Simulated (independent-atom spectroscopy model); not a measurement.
# BaAg₂S₂: calculated X-ray and electron spectroscopy data

Density 5.781 g/cm³ (from a cell in the Crystallography Open Database); formula mass 417 g/mol; mass fractions Ba 32.9 %, Ag 51.7 %, S 15.4 %.

**X-ray fluorescence.** Simulated primary fluorescence of a thick homogeneous sample (Sherman equation, xraylib cascade cross sections); no secondary enhancement or detector response. Only a fixed set of main lines is modelled (Kα, Kβ; from Sc Lℓ, Lη, Lα, Lβ1-4,6,15, Lγ1-3; from Gd Mα and Mβ, which are rough), and Siegbahn partners within 80 eV are merged at their weighted mean. Lines under 1 keV or 0.3 % are left out.

Conditions: 8.048 keV photons, incidence 45°, take-off 45° from the surface.

| energy (keV) | assignment | relative intensity | depth (μm) |
| --- | --- | --- | --- |
| 2.307 | S Kα1,2 | 16.7 | 0.93 |
| 2.464 | S Kβ1,3 | 1.2 | 1.1 |
| 2.634 | Ag Lℓ | 1.8 | 0.96 |
| 2.806 | Ag Lη | 0.69 | 1.1 |
| 2.984 | Ag Lα1,2 | 60.7 | 1.2 |
| 3.151 | Ag Lβ1 | 28.8 | 1.4 |
| 3.223 | Ag Lβ3,4 | 8.9 | 1.4 |
| 3.256 | Ag Lβ6 | 0.51 | 1.4 |
| 3.348 | Ag Lβ2,15 | 6.9 | 1.5 |
| 3.520 | Ag Lγ1 | 2.1 | 1.1 |
| 3.747 | Ag Lγ2,3 | 1.1 | 1.0 |
| 3.954 | Ba Lℓ | 3.0 | 1.0 |
| 4.331 | Ba Lη | 1.4 | 1.3 |
| 4.465 | Ba Lα1,2 | 100.0 | 1.3 |
| 4.827 | Ba Lβ1 | 63.2 | 1.5 |
| 4.897 | Ba Lβ3,4 | 21.3 | 1.6 |
| 4.994 | Ba Lβ6 | 1.1 | 1.6 |
| 5.157 | Ba Lβ2,15 | 20.5 | 1.7 |
| 5.531 | Ba Lγ1 | 10.9 | 1.6 |
| 5.804 | Ba Lγ2,3 | 5.1 | 1.6 |

The depth is the 1/e sampling depth of each line in this geometry.

**Electron mean free paths.** Calculated: TPP-2M for λ, Dirac partial waves of free atoms for elastic scattering, and the effective attenuation length L = λ(1 − 0.738 ω), ω being the single-scattering albedo. The TPP-2M gap parameter is set to 0, which shortens the paths if the solid is an insulator. Both formulas are extrapolated above 2 keV.

TPP-2M valence count per formula unit: 36; free-electron plasmon energy 20.3 eV.

```tsv
energy (eV)	inelastic λ (nm)	elastic (nm)	transport (nm)	albedo	attenuation length (nm)
200	0.665	0.470	1.44	0.316	0.510
300	0.841	0.573	1.86	0.311	0.648
1000	1.95	1.06	5.97	0.246	1.60
1200	2.24	1.17	7.47	0.231	1.86
1400	2.53	1.28	9.02	0.219	2.12
1940	3.27	1.53	13.7	0.192	2.80
2000	3.35	1.56	14.3	0.190	2.88
2100	3.48	1.61	15.3	0.186	3.00
```

**Electron-excited X-ray lines.** Simulated for a thin foil from relativistic binary-encounter-Bethe cross sections with tabulated yields, Coster-Kronig feeding and branching; no absorption or detector response. Only a fixed set of main lines is modelled (Kα, Kβ; from Sc Lℓ, Lη, Lα, Lβ1-4,6,15, Lγ1-3; from Gd Mα and Mβ, which are rough), and Siegbahn partners within 80 eV are merged at their weighted mean. Lines under 0.5 % are left out.

Conditions: 120 keV beam, spectrum up to 40 keV.

Peaks as energy (keV) (assignment, relative intensity): 2.307 (S Kα1,2, 92.2), 2.464 (S Kβ1,3, 5.7), 2.634 (Ag Lℓ, 3.7), 2.806 (Ag Lη, 1.1), 2.984 (Ag Lα1,2, 100.0), 3.151 (Ag Lβ1, 37.9), 3.223 (Ag Lβ3,4, 9.3), 3.256 (Ag Lβ6, 0.71), 3.348 (Ag Lβ2,15, 9.1), 3.520 (Ag Lγ1, 3.5), 3.747 (Ag Lγ2,3, 1.7), 3.954 (Ba Lℓ, 1.7), 4.331 (Ba Lη, 0.54), 4.465 (Ba Lα1,2, 44.0), 4.827 (Ba Lβ1, 19.5), 4.897 (Ba Lβ3,4, 7.7), 5.157 (Ba Lβ2,15, 7.0), 5.531 (Ba Lγ1, 3.2), 5.804 (Ba Lγ2,3, 1.8), 21.990 (Ag Kα2, 9.5), 22.163 (Ag Kα1, 18.0), 24.932 (Ag Kβ1,3, 4.9), 25.456 (Ag Kβ2, 0.84), 31.817 (Ba Kα2, 2.4), 32.194 (Ba Kα1, 4.4), 36.353 (Ba Kβ1,3, 1.3).

**Photoelectron survey.** Peak areas are calculated for a homogeneous solid (computed cross sections, dipole angular factors, TPP-2M paths, tabulated binding energies of the elements, no chemical shifts). The TPP-2M gap parameter is set to 0, which shortens the paths if the solid is an insulator. At this photon energy non-dipole terms are ignored and TPP-2M is extrapolated. Listed are full shells bound by more than 14 eV, with kinetic energy above 150 eV and area above 1 % of the strongest (a doublet is listed only if both partners pass the cuts on binding and kinetic energy, and then whole if its stronger partner passes 1 %); Auger lines and the 2s levels of N, O and F are left out, and shallow levels are bands in real solids.

Conditions: photon energy 2984.3 eV, 54.7° between source and analyser.

| binding energy (eV) | assignment | relative intensity |
| --- | --- | --- |
| 14.8 | Ba 5p3/2 | 3.0 |
| 17.0 | Ba 5p1/2 | 1.6 |
| 30.3 | Ba 5s | 1.8 |
| 58.3 | Ag 4p3/2 | 18.8 |
| 63.7 | Ag 4p1/2 | 10.1 |
| 89.9 | Ba 4d5/2 | 15.5 |
| 92.6 | Ba 4d3/2 | 11.0 |
| 97.0 | Ag 4s | 10.7 |
| 162.5 | S 2p3/2 | 6.6 |
| 163.6 | S 2p1/2 | 3.4 |
| 178.6 | Ba 4p3/2 | 20.1 |
| 192.0 | Ba 4p1/2 | 10.6 |
| 230.9 | S 2s | 16.5 |
| 253.5 | Ba 4s | 9.4 |
| 368.3 | Ag 3d5/2 | 65.0 |
| 374.0 | Ag 3d3/2 | 45.5 |
| 573.0 | Ag 3p3/2 | 100.0 |
| 603.8 | Ag 3p1/2 | 52.5 |
| 719.0 | Ag 3s | 44.6 |
| 780.5 | Ba 3d5/2 | 79.0 |
| 795.7 | Ba 3d3/2 | 55.5 |
| 1063.0 | Ba 3p3/2 | 72.4 |
| 1137.0 | Ba 3p1/2 | 36.3 |
| 1293.0 | Ba 3s | 25.9 |
| 2472.0 | S 1s | 77.2 |
